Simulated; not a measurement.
# Magnetic orders of BaCo$_{2}$As$_{2}$

Theory: DFT PBEsol, scalar-relativistic, plane waves, PAW.

```
CELL_PARAMETERS angstrom
-2.00097 2.00097 6.19561
2.00097 -2.00097 6.19561
2.00097 2.00097 -6.19561
ATOMIC_POSITIONS crystal
Ba 0.00000 0.00000 0.00000
Co 0.75000 0.25000 0.50000
Co 0.25000 0.75000 0.50000
As 0.65708 0.65708 0.00000
As 0.34292 0.34292 0.00000
```

| Property | Result |
| --- | --- |
| plane-wave cutoff | 420 eV |
| Γ-centred k-mesh | 12×12×12 |
| occupation rule | Gaussian smearing, 0.1 eV |
| list of starting moments (μB, in atom order) | 0 3 3 0 0 |
| check for lower electronic states after the SCF | off |

All runs keep this geometry, which isn't relaxed for the lowest state (largest force there 0.259 eV/Å, pressure -3.2 GPa) and needn't be a stable compound; relaxing each order can shift differences of a few meV. Signs run over the atoms with starting moments. The large starts are 0 4.5 4.5 0 0 μB. The small starts are 0 0.5 0.5 0 0 μB. Site moments are spin moments in atom-centred spheres that scale with the neighbour distance. The states are those that the runs reached from these starts; a lower one can exist.

Problem. Starts tried: no spin; ferromagnetic; large parallel starting moments; antiferromagnetic in the cell, signs +-; small parallel starting moments. Which state comes out lowest, and what are the moments?

Solution. The lowest state is ferromagnetic, reached from the start “ferromagnetic” and the start “large parallel starting moments” and the start “small parallel starting moments”, with site moments (μB) Co +0.54 (×2).

```
                                  start ends energy above lowest (meV/atom) site moments (μB) gap on mesh (eV) P (GPa)
                                no spin non-magnetic                            12.3     none over 0.05             metal     -3.5
                          ferromagnetic ferromagnetic                            0.00      Co +0.54 (×2) metal     -3.2
        large parallel starting moments ferromagnetic                            0.00      Co +0.54 (×2) metal     -3.2
antiferromagnetic in the cell, signs +-   non-magnetic                            12.3     none over 0.05             metal     -3.5
        small parallel starting moments ferromagnetic                            0.00      Co +0.54 (×2) metal     -3.2
```

Cost: 5 runs of about 24 core-minutes in all, on Arm Neoverse V1 (shared hosts).